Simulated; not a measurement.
# LaGe (Cmcm): zero-pressure volume and bulk modulus with LDA

The task here is to estimate one member of a computed series from the others.

Method: DFT LDA, scalar-relativistic, plane waves, PAW.

1 further run of the same task is left out (set aside as unsound or not needed).

## The system as given

The structure is orthorhombic, space group Cmcm (No. 63). The conventional cell has a = 4.564 Å, b = 13.756 Å, c = 6.743 Å, α = 90.00°, β = 90.00°, γ = 90.00°. La (site symmetry m2m) has 8 Ge at 3.15 to 3.32 Å and 5 La at 3.62 to 3.86 Å as nearest neighbours. La (site symmetry m2m) has 6 Ge at 3.16 to 3.17 Å as nearest neighbours. Ge (site symmetry m) has 2 Ge at 2.64 to 2.81 Å as nearest neighbours.

Coordinates:

```
CELL_PARAMETERS angstrom
2.28183 -6.87782 0.00000
2.28183 6.87782 0.00000
0.00000 0.00000 6.74319
ATOMIC_POSITIONS crystal
La 0.95226 0.04774 0.75000
La 0.04774 0.95226 0.25000
La 0.77396 0.22604 0.25000
La 0.22604 0.77396 0.75000
Ge 0.59871 0.40129 0.55436
Ge 0.40129 0.59871 0.05436
Ge 0.40129 0.59871 0.44564
Ge 0.59871 0.40129 0.94564
```

An earlier run on this cell at PBE gave 1.34 GPa at 26.457 Å³/atom (6×6×4 mesh), metallic.

Set-up of the first run:

The input, input.yaml:

```yaml
crystal:
  lattice:
    - [2.2818298418, -6.8778185006, 0.0]
    - [2.2818298418, 6.8778185006, 0.0]
    - [0.0, 0.0, 6.7431899101]
  atoms:
    - { symbol: La, position: [0.9522568142, 0.0477431858, 0.75] }
    - { symbol: La, position: [0.0477431858, 0.9522568142, 0.25] }
    - { symbol: La, position: [0.7739568361, 0.2260431639, 0.25] }
    - { symbol: La, position: [0.2260431639, 0.7739568361, 0.75] }
    - { symbol: Ge, position: [0.5987086911, 0.4012913089, 0.5543622813] }
    - { symbol: Ge, position: [0.4012913089, 0.5987086911, 0.0543622813] }
    - { symbol: Ge, position: [0.4012913089, 0.5987086911, 0.4456377187] }
    - { symbol: Ge, position: [0.5987086911, 0.4012913089, 0.9456377187] }
basis:
  ecutwfc: 420
  ecutrho_ratio: 4
kpoints:
  mp_grid: { grid: [6, 6, 4] }
hamiltonian:
  xc: lda
scf:
  occupations: { method: gaussian, width: 0.05 }
output:
  forces: true
  stress: true
  eigenvalues: true
relax:
  f_tol: 0.02
  max_steps: 40
  cell: { stress_tol: 0.2, fix: [volume] }
```

The run is started by

```
dft run input.yaml --threads 8 --pin off --max-ram 12288MiB --backend cpu --events-out ev --progress --plain --runs-dir out
```

Steps of the session up to this table: At the given cell; Stepping to 25.867 Å³/atom; Stepping to 25.155 Å³/atom; Volume × 0.98 of the new zero; Volume × 1.02 of the new zero; Volume × 0.96 of the new zero; Volume × 1.04 of the new zero.

One table of the session follows, with a row left open; its other results are not shown here.

It belongs to the step «Energy and pressure against volume». 

```
volume (Å³/atom)  energy (meV/atom)  pressure (GPa)
          24.148               9.35            3.06
          24.652                  ?               ?
          25.155               0.00           -0.04
          25.658               2.26           -1.42
          26.161               8.69           -2.67
```

Q: Estimate the row for volume (Å³/atom) = 24.652 from the others.

Worked estimate for «energy (meV/atom)». A straight line through the neighbours (24.148, 9.35) and (25.155, 0.00) gives 9.35 + (0.00 − 9.35) × (24.652 − 24.148) / (25.155 − 24.148) = 4.67; a parabola fitted to 3 rows on both sides gives 2.36.

The run gave: energy (meV/atom): 2.23; pressure (GPa): 1.45. In «energy (meV/atom)» the line misses by +2.44 and the parabola by +0.13.

Wall times with 8 atoms in the input, where recorded: PBE fixed-volume relaxation, 20 s; LDA fixed-volume relaxation (7 runs), 19 to 23 s each. They ran on 8 threads of Arm Neoverse V2. This isn't a like-for-like benchmark. The hosts were shared with other jobs. The program was a development build.
